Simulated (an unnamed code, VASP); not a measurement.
## One calculation of C, two programs

File INCAR:

```
ALGO = Normal ; EDIFF = 1E-6
EDIFFG = -0.003 ; ENCUT = 600
GGA = PE ; IBRION = 2
ISIF = 3 ; ISMEAR = -1
LASPH = T ; LCHARG = F
LREAL = F ; LWAVE = F
NELM = 100 ; NSW = 100
PREC = Accurate ; SIGMA = 0.05
```

Contents of KPOINTS:

```
k-points
0
Gamma
  15 15 5
```

POSCAR

```
C
1.0
    2.4640000000      0.0000000000      0.0000000000
   -1.2320000000      2.1338865949      0.0000000000
    0.0000000000      0.0000000000      6.7110000000
C
4
Direct
    0.0000000000      0.0000000000      0.2500000000
    0.0000000000      0.0000000000      0.7500000000
    0.3333333333      0.6666666667      0.2500000000
    0.6666666667      0.3333333333      0.7500000000
```

Input for the unnamed code:

```yaml
crystal:
  lattice:
    - [2.464, 0.0, 0.0]
    - [-1.232, 2.1338865949, 0.0]
    - [0.0, 0.0, 6.711]
  atoms:
    - { symbol: C, position: [0.0, 0.0, 0.25] }
    - { symbol: C, position: [0.0, 0.0, 0.75] }
    - { symbol: C, position: [0.3333333333, 0.6666666667, 0.25] }
    - { symbol: C, position: [0.6666666667, 0.3333333333, 0.75] }
kpoints:
  mp_grid: { grid: [15, 15, 5] }
scf:
  occupations: { method: fermi_dirac, width: 0.05 }
hamiltonian:
  xc: pbe
  pseudopotentials: { kind: paw }
output:
  forces: true
  stress: true
relax:
  f_tol: 0.003
  max_steps: 80
  cell: {}
```

Alike in both runs: task relaxation of cell and atoms; functional PBE; k mesh 15 × 15 × 5; occupations fermi-dirac, width 0.05 eV; no spin polarisation.

|  | VASP | unnamed code |
| --- | --- | --- |
| version | VASP 6.6.1 | unnamed code |
| potentials or method | VASP PAW PBE potentials, release 64 (C) | PAW with the unnamed code's default frozen-core files, scalar-relativistic |
| plane-wave cutoff (eV) | 600 | 420 |
| valence electrons in the cell | 16 | 16 |

The unnamed code gave:

| Property | Result |
| --- | --- |
| relaxed volume (Å³/atom) | 11.18 |
| relaxed cell length with the largest relative difference (Å) | 8.488 |
| energy change over the relaxation (meV/atom) | -15 |

Problem. What did VASP give for the same quantities?

Solution. Relaxed volume (Å³/atom): 10.37; relaxed cell length with the largest relative difference (Å): 7.868; energy change over the relaxation (meV/atom): -12.

One of these differences is far larger than is usual between the two programs; its cause wasn't traced.

Caveats: the volume moved by over 15 % (VASP); this functional lacks dispersion, which binds the layers, so the pressure and a relaxed spacing across them are unreliable, and here the layers came unbound. PBE usually gives volumes a little too large and moduli too small. Zero-point motion and thermal expansion aren't in these numbers.

Cost of the runs:

|  | unnamed code | VASP |
| --- | --- | --- |
| wall time | 11 s | not given |
| run on | 4 threads | 1 core |
| processor | Arm Neoverse V2 | AMD EPYC 7R43 (Zen 3) |
| launch command | `dft run input.yaml --threads 4 --pin off --max-ram 10240MiB --backend cpu --events-out ev --progress --plain --runs-dir out` | `mpirun -np 1 vasp_std > vasp.out` |

Each run was timed once on a shared host, so it is rough. The unnamed code's time covers its whole relaxation, of 25 steps. The unnamed code was a development build. These times show the scale of the cost.
